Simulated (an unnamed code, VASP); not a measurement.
One calculation of AlN, two programs

File INCAR:

```
SYSTEM = AlN
ALGO = Normal
EDIFF = 1E-7
EDIFFG = -0.05
ENCUT = 600
GGA = PE
IBRION = 2
ISIF = 3
ISMEAR = 0
LASPH = .TRUE.
LCHARG = .FALSE.
LREAL = .FALSE.
LWAVE = .FALSE.
NELM = 80
NSW = 80
PREC = Accurate
SIGMA = 0.1
```

File KPOINTS:

```
k-points
0
G
  8 8 8
  0 0 0
```

File POSCAR:

```
AlN
1.0
    0.0000000000      2.4779940542      2.4779940542
    2.4779940542      0.0000000000      2.4779940542
    2.4779940542      2.4779940542      0.0000000000
Al N
1 1
Direct
    0.0000000000      0.0000000000      0.0000000000
    0.7500000000      0.7500000000      0.7500000000
```

Input for the unnamed code:

```yaml
crystal:
  lattice:
    - [0.0, 2.4779940542, 2.4779940542]
    - [2.4779940542, 0.0, 2.4779940542]
    - [2.4779940542, 2.4779940542, 0.0]
  atoms:
    - { symbol: Al, position: [0.0, 0.0, 0.0] }
    - { symbol: "N", position: [0.75, 0.75, 0.75] }
basis:
  ecutwfc: 420
kpoints:
  mp_grid: { grid: [8, 8, 8] }
hamiltonian:
  xc: pbe
scf:
  occupations: { method: gaussian, width: 0.1 }
output:
  forces: true
  stress: true
  eigenvalues: true
relax:
  adjacent_minimum: "off"
  f_tol: 0.05
  max_steps: 60
  cell: { stress_tol: 0.5 }
```

Alike in both runs: task relaxation of cell and atoms; functional PBE; k mesh 8 × 8 × 8; occupations gaussian, width 0.1 eV; no spin polarisation.

|  | VASP | unnamed code |
| --- | --- | --- |
| version | VASP 6.6.1 | unnamed code |
| potentials or method | VASP PAW PBE potentials, release 64 (Al, N) | scalar-relativistic, plane waves, PAW |
| plane-wave cutoff (eV) | 600 | 420 |
| valence electrons in the cell | 8 | 8 |

The unnamed code gave:

```
gap on the k mesh at the Fermi level, each at its own relaxed structure (eV) : 3.31
relaxed volume (Å³/atom)                                                     : 10.69
relaxed cell length with the largest relative difference (Å)                 : 3.116
energy change over the relaxation (meV/atom)                                 : -639
```

Task: Estimate VASP's values.

Result: gap on the k mesh at the Fermi level, each at its own relaxed structure (eV): 3.31; relaxed volume (Å³/atom): 10.68; relaxed cell length with the largest relative difference (Å): 3.114; energy change over the relaxation (meV/atom): -647.

Caveats: the volume moved by over 15 % (VASP). A k mesh can miss the band edges.

Time and hardware:

- unnamed code: 6.1 s of wall time on 1 thread of an Arm Neoverse V1, started by `dft run input.yaml --threads 1 --pin off --max-ram 2560MiB --backend cpu --events-out ev --progress --plain --runs-dir out`.

Each time is that of a single run on a host shared with other jobs, which can slow it. The unnamed code's time covers its whole relaxation, of 6 steps. The unnamed code was a development build. These times show the scale of the cost.
